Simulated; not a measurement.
YN under changes of volume

One of the cells (18.567 Å³/atom); the others are scaled copies at fixed shape and fractional positions:

```
CELL_PARAMETERS angstrom
0.00000 2.64799 2.64799
2.64799 0.00000 2.64799
2.64799 2.64799 0.00000
ATOMIC_POSITIONS crystal
Y 0.00000 0.00000 0.00000
N 0.25000 0.25000 0.25000
```

The cell comes from a database or a generator and needn't be the stable form of this composition.

- Program: an electronic-structure code
- Functional: LDA
- Potentials or basis: built-in PAW
- Cutoff: 420 eV (not typed: the program's choice for these potentials)
- k mesh: 9 × 9 × 9
- Occupations: fermi-dirac, width 0.05 eV
- Spin: no spin polarisation

| volume (Å³/atom) | energy over the lowest point (meV/atom) | pressure (GPa) | gap on the mesh (eV) |
| --- | --- | --- | --- |
| 17.453 | 0.00 | -0.2 | 2.17 |
| 17.825 | 3.40 | -2.7 | 2.11 |
| 18.196 | 12.44 | -5.0 | 2.06 |
| 18.567 | 26.47 | -7.1 | 2.01 |
| 18.939 | ? | ? | ? |
| 19.310 | 67.77 | -10.6 | 1.92 |
| 19.681 | 94.15 | -12.1 | 1.87 |

Task: What does the run at 18.939 Å³/atom give?

Result: Energy over the lowest point 45.03 meV/atom; pressure -8.9 GPa; gap on the mesh 1.97 eV.

Worked out: A Birch-Murnaghan fit of order 3 (a polynomial in V^(-2/3)) to the other rows has its minimum at 17.43 Å³/atom, just outside them, with B0 = V·E''(V) = 127 GPa and B' = 3.9. It gives 45.10 meV/atom at 18.939 Å³/atom, against the run's 45.03, and -dE/dV = -8.9 GPa, against -8.9. A straight line through the other rows of the gap, of slope -2.46 eV per unit of ln V, gives 1.96 eV, against the run's 1.97.

Energies are extrapolated to zero smearing.

Caveats: odd divisions of the mesh miss points on the zone boundary, where band edges often lie, so the gap on the mesh can be too wide; the PAW data sets come from PBE, with cores solved anew for the run's functional, which leaves a small shift of forces and pressure.

A mesh can miss the band edges. Spin-orbit coupling on Y is left out.

Run times: 7 timed runs behind this (LDA single point; inputs of 2 atoms) took 0.93 to 1.4 s of wall time each (median 1 s), on one thread of Intel Xeon at 2.3 GHz. Launch command: `dft run input.yaml --threads 1 --pin off --max-ram 3584MiB --backend cpu --events-out ev --progress --plain --runs-dir out`. The hosts were shared, so the times are rough. The program was a development build.
